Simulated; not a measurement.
All numbers below come from an electronic-structure code, DFT PBE, scalar-relativistic, plane waves, PAW. Settings: cutoff 420 eV, Γ-centred meshes no coarser than 0.19 Å⁻¹ for metals and 0.3 Å⁻¹ for insulators (2π included), Gaussian smearing.

These are static lattice energies at zero pressure. The comparison covers the computed candidates alone. The k mesh leaves about 4 meV/atom of noise in metals. No run is spin-polarised.

(1) Which is lower for ScAs, the zinc blende or the caesium chloride structure, and by how much?

(2) Which is lower for ScAs, the rock salt or the zinc blende structure, and by how much?

(3) Which is lower for ScAs, the rock salt or the caesium chloride structure, and by how much?

## Answers

(1) The caesium chloride structure, by 10 meV/atom. It takes 19.5 Å³/atom against 28.6.

(2) The rock salt structure, by 499 meV/atom. It takes 20.6 Å³/atom against 28.6.

(3) The rock salt structure, by 490 meV/atom. It takes 20.6 Å³/atom against 19.5.

Cost: 7 of the runs behind this (PBE cell relaxation; inputs of 2 atoms) took 3.1 to 25 s of wall time each (median 8.4 s), on 1 to 4 threads of Intel Xeon 6975P-C (Granite Rapids) or Intel Xeon Platinum 8375C (Ice Lake), where recorded. Some hosts were shared, so the times are rough. The program was a development build.
